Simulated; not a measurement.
The system is HfPd.

```xyz
2
Lattice="3.3056 0.0000 0.0000 0.0000 3.3056 0.0000 0.0000 0.0000 3.3056" Properties=species:S:1:pos:R:3 pbc="T T T"
Hf    0.0000    0.0000    0.0000
Pd    1.6528    1.6528    1.6528
```

The cell comes from a database or a generator and needn't be the stable form of this composition.

| Item | Value |
| --- | --- |
| Program | unnamed code |
| Task | relaxation of cell and atoms |
| Functional | PBEsol |
| Potentials or basis | built-in PAW |
| Cutoff | 420 eV (not typed: the program's choice for these potentials) |
| k mesh | 8 × 8 × 8 |
| Occupations | fermi-dirac, width 0.05 eV |
| Spin | no spin polarisation |

At the start: volume 18.06 Å³/atom.

Q: Where does the relaxation end?

A: It ends after 4 steps and the volume is 17.77 Å³/atom (-1.6 %); space group Pm-3m (No. 221, to 0.05 Å).

The path:
```
step  energy change (eV)  largest force (eV/Å)  volume (Å³)
   1              0.0000                0.0000        36.12
   2             -0.0049                0.0000        35.58
   3             -0.0050                0.0000        35.54
   4             -0.0048                0.0000        35.54
```

Final structure:
```cif
data_structure
_symmetry_space_group_name_H-M 'P 1'
_symmetry_Int_Tables_number 1
_cell_length_a 3.2878
_cell_length_b 3.2878
_cell_length_c 3.2878
_cell_angle_alpha 90.000
_cell_angle_beta 90.000
_cell_angle_gamma 90.000
_cell_volume 35.54
loop_
_atom_site_label
_atom_site_type_symbol
_atom_site_fract_x
_atom_site_fract_y
_atom_site_fract_z
_atom_site_occupancy
Hf1 Hf 0.00000 0.00000 0.00000 1
Pd1 Pd 0.50000 0.50000 0.50000 1
```

Caveat: the plane-wave basis is chosen anew once the cell has moved, so the energies of steps on either side of that aren't comparable; the PAW data sets come from PBE, with cores solved anew for the run's functional, which leaves a small shift of forces and pressure.

The PBEsol cell relaxation behind this (2 atoms in its input) took 2.2 s of wall time on 2 threads of AMD EPYC 9R45 (Zen 5), with a peak memory of 0.41 GiB. Command: `dft run input.yaml --threads 2 --pin off --max-ram 5632MiB --backend cpu --events-out ev --progress --plain --runs-dir out`. The host was shared, and the program was a development build.
